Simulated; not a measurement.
# ZnSe (F-43m): band structure in Python

Does ZnSe (F-43m) have a gap, and where are its band edges? The task is a band structure, for ZnSe (F-43m).

Computed with the Python package of the program. Level of theory: DFT PBEsol, plane waves, PAW.

**Measured values to compare with.**

“Alloy Disordering Effects on the Thermal Conductivity and Energy Gap Temperature Dependence of Cd1−xZnxSe Ternary Crystals Grown by the Bridgman Method”, 2023, pmc:10253836 reports, for a bulk crystal of ZnSe at 300 K: band gap 2.695 ± 0.003 eV (an exciton energy, a little under the gap).

The results are compared with them further down.

### 1 The structure

It takes space group F-43m (No. 216, cubic). Conventional cell: a = 5.668 Å, b = 5.668 Å, c = 5.668 Å, α = 90.00°, β = 90.00°, γ = 90.00°. Zn (site symmetry -43m) is surrounded by 4 Se at 2.45 Å. Se (site symmetry -43m) is surrounded by 4 Zn at 2.45 Å.

The script holds or builds the structure itself.

### 2 The code

Contents of znse.py:

```python
from collections import Counter
import json

import dft as az
import matplotlib.pyplot as plt
import numpy as np


def main() -> None:
    xtal = (
        az.Lattice.of([0.0, 2.8338, 2.8338], [2.8338, 0.0, 2.8338], [2.8338, 2.8338, 0.0])
        .atom('Zn', [0.0, 0.0, 0.0])
        .atom('Se', [0.25, 0.25, 0.25])
    )

    path = [
        ('K', (-0.375, 0.0, 0.375)),
        ('G', (0.0, 0.0, 0.0)),
        ('L', (0.0, 0.0, 0.5)),
        ('W', (-0.5, -0.25, 0.25)),
        ('X', (-0.5, -0.5, 0.0)),
    ]
    setup = (
        xtal.calculation()
        .functional('pbesol')
        .basis(35 * az.Ry)
        .kpoints(7)
        .occupations('fixed')
        .band_structure([point for _, point in path], intervals=4)
        .scf(extra_bands=10)
    )
    done = setup.run(events_out='events.ndjson')
    summary = done.report
    with open('events.ndjson') as stream:
        kinds = Counter(json.loads(line)['event'] for line in stream)
    print('events:', {kind: kinds[kind] for kind in ('scf_iter', 'scf_done', 'notice', 'finished')})

    print('%-22s %14.5f eV' % ('F = E - TS', summary['free_energy_ev']))
    print('%-22s %14.5f eV' % ('E', summary['internal_energy_ev']))
    print('%-22s %14.5f eV' % ('Harris-Foulkes', summary['harris_foulkes_ev']))
    print('%-22s %14.5f eV' % ('Fermi level', summary['fermi_energy_ev']))

    bands = done.band_structure()
    fermi = bands.fermi_energy_ev
    print(f'zero of the bands: {fermi:.3f} eV, the Fermi level found on the SCF mesh')
    reciprocal = 2 * np.pi * np.linalg.inv(done.lattice.cell_ang).T
    steps = np.linalg.norm(np.diff(bands.kpoints_frac @ reciprocal, axis=0), axis=1)
    distance = np.concatenate([[0], np.cumsum(steps)])
    fig, ax = plt.subplots(figsize=(5, 4))
    for channel, colour in zip(bands.channels, ('C0', 'C3')):
        ax.plot(distance, channel.eigenvalues_ev - fermi, colour, lw=1)
    ax.set_xticks(distance[::4], [label for label, _ in path])
    ax.set(ylim=(-8, 8), ylabel='E - E_F (eV)', xlim=(0, distance[-1]))
    ax.grid(axis='x')
    fig.savefig('bands.png', dpi=100)
    first = bands.channels[0].eigenvalues_ev - fermi
    near = np.argsort(np.abs(first.mean(axis=0)))[:4]
    for band in sorted(near):
        print(f'band {band + 1}: {first[:, band].min():.3f} to {first[:, band].max():.3f} eV')


if __name__ == '__main__':
    main()
```

### 3 The input behind the calls

The engine receives this input:

```yaml
crystal:
  lattice:
    - [0.0, 2.8338, 2.8338]
    - [2.8338, 0.0, 2.8338]
    - [2.8338, 2.8338, 0.0]
  atoms:
    - { symbol: Zn, position: [0.0, 0.0, 0.0] }
    - { symbol: Se, position: [0.25, 0.25, 0.25] }
basis:
  ecutwfc: 476.19925930478996
kpoints:
  mp_grid:
    grid: [7, 7, 7]
  band_path:
    path:
      - [-0.375, 0.0, 0.375]
      - [0.0, 0.0, 0.0]
      - [0.0, 0.0, 0.5]
      - [-0.5, -0.25, 0.25]
      - [-0.5, -0.5, 0.0]
    npoints: 4
hamiltonian:
  xc: pbesol
scf:
  n_extra_bands: 10
  occupations:
    method: fixed
```

### 4 The run

Run with:

```console
python znse.py
```

Standard output:

```text
events: {'scf_iter': 6, 'scf_done': 1, 'notice': 2, 'finished': 1}
F = E - TS                -8706.45214 eV
E                         -8706.45214 eV
Harris-Foulkes            -8706.45214 eV
Fermi level                   6.64725 eV
zero of the bands: 6.647 eV, the Fermi level found on the SCF mesh
band 12: -5.275 to 0.000 eV
band 13: -3.127 to 0.000 eV
band 14: -2.700 to 0.000 eV
band 15: 1.168 to 5.362 eV
```

Run time: 4.1 s. Hardware: 1 thread of Arm Neoverse V2, shared host; peak memory 0.41 GiB.

Lines on the test bed's own set-up are left out of the output.

### 5 The run's own record

The report of the run holds:

| item | value |
| --- | --- |
| SCF cycles in all | 6 |
| k-points solved | 20 |
| plane waves | 1067 |
| bands | 24 |
| valence electrons | 28 |
| free energy (eV) | -8706.45214 |
| Fermi level (eV) | 6.647 |
| lowest empty less highest filled level on the mesh, by band count (eV) | 1.168 |

### 6 Bands along the path

The run's results hold a band table, bands.tsv.

bands.tsv at the labelled points (eV, zero at the valence-band top; the bands nearest the gap):

```tsv
point	band 11	band 12	band 13	band 14	band 15	band 16	band 17	band 18
K	-5.92	-4.75	-3.13	-1.81	3.48	5.52	8.93	9.21
Γ	-6.19	0.00	0.00	0.00	1.17	5.75	5.75	5.75
L	-6.03	-5.27	-0.87	-0.87	2.45	6.32	6.32	8.40
W	-5.89	-4.72	-2.80	-2.70	5.36	5.52	6.87	7.59
X	-6.01	-4.78	-2.21	-2.21	2.85	3.38	10.59	11.17
```

Highest filled and lowest empty level along the path:

```
distance (1/Å)  highest filled (eV)  lowest empty (eV)
          0.00                -1.81               3.48
          1.18                 0.00               1.17
          2.14                -0.87               2.45
          2.92                -2.70               5.36
          3.47                -2.21               2.85
```

### 7 What came out

| quantity | value |
| --- | --- |
| free energy | -8706.4521 eV (-4353.2261 eV/atom) |
| gap on the path | 1.17 eV, direct |
| valence top / conduction bottom | at Γ / at Γ |

**Reading.** Along this path the gap is 1.17 eV and direct, from the valence top at Γ to the conduction bottom at Γ. A measured gap of ZnSe is 2.695 eV (an exciton energy, a little under the gap; 300 K; “Alloy Disordering Effects on the Thermal Conductivity and Energy Gap Temperature Dependence of Cd1−xZnxSe Ternary Crystals Grown by the Bridgman Method”, 2023, pmc:10253836); the calculated 1.17 eV misses it by -56.7 %. So large a miss can be the level of theory's own, or it may mean another phase, state or a wrong row. Semilocal functionals underestimate gaps, which is the main cause of such a shortfall; excitons and temperature, left out, lower measured gaps and so can't explain it. Notes:
- Under fixed occupations the level called the Fermi level is the highest filled one on the SCF mesh; off the mesh a filled band can lie a little above it.
- The zero of the levels is a convention of the potentials, so an absolute Fermi energy is no work function.
- Gaps and levels are Kohn-Sham values on a finite set of k-points, without spin-orbit coupling.
